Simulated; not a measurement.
Here is a calculation.

File input.yaml:

```yaml
crystal:
  lattice:
    - [2.34465, -1.7134, 0.0]
    - [2.34465, 1.7134, 0.0]
    - [-0.8605543552, 0.0, 5.0594363927]
  atoms:
    - { symbol: Cu, position: [0.4968, 0.0032, 0.5] }
    - { symbol: Cu, position: [0.0032, 0.4968, 0.0] }
    - { symbol: O, position: [0.4056, 0.5714, 0.7537] }
    - { symbol: O, position: [0.5714, 0.4056, 0.2537] }
hamiltonian:
  xc: pbesol
  pseudopotentials: { kind: paw }
  hubbard: { sites: [{ species: Cu, l: d, u_eff: 6.0 }] }
kpoints:
  mp_grid: { grid: [10, 10, 5] }
  band_path:
    path:
      - [[0.0, 0.0, 0.0], [-0.5, -0.5, 0.0], [-0.5249462874, -0.5249462874, 0.3256415493], [-0.5, -0.5, 0.5], [-0.6336780905, -0.3663219095, 0.5]]
      - [[-0.3663219095, 0.3663219095, 0.5], [0.0, 0.0, 0.5], [-0.4750537126, -0.4750537126, 0.6743584507]]
      - [[-0.5, -0.5, 0.0], [-0.6126314136, -0.3873685864, 0.0]]
      - [[-0.3873685864, 0.3873685864, 0.0], [0.0, 0.0, 0.0], [-0.5, 0.0, 0.0]]
      - [[-0.5, 0.0, 0.5], [0.0, 0.0, 0.0]]
    npoints: 14
scf:
  occupations: { method: fermi_dirac, width: 0.05 }
  n_extra_bands: 10
output:
  forces: true
  stress: true
  eigenvalues: true
  fatbands: false
```

Potentials or basis: built-in PAW.

Launch:

```console
$ dft run input.yaml --threads 2 --pin off --max-ram 5632MiB --backend cpu --events-out ev --progress --plain --runs-dir out
```

Q: What does it give for the largest force?

A: 0.805 eV/Å.

Q: Estimate the pressure.

A: 0.4 GPa.

Q: What does it give for the band gap on the k mesh?

A: None (metal or under the smearing width).

Forces on the atoms (eV/Å):
```
Cu  -0.667 -0.365  0.264
Cu  -0.667  0.365  0.264
O    0.667 -0.257 -0.264
O    0.667  0.257 -0.264
```

Caveat: the pressure holds a Pulay correction of +0.8 GPa for the finite cutoff; the run has no spin polarisation; U without spin polarisation on a metal has little footing; the PAW data sets come from PBE, with cores solved anew for the run's functional, which leaves a small shift of forces and pressure.

Time and hardware: the PBEsol+U band structure behind this (4 atoms in its input) took 18 s (wall time) on 2 threads of Intel Xeon Platinum 8259CL (Skylake/Cascade Lake), with a peak memory of 0.55 GiB. The host was shared, and the program was a development build.
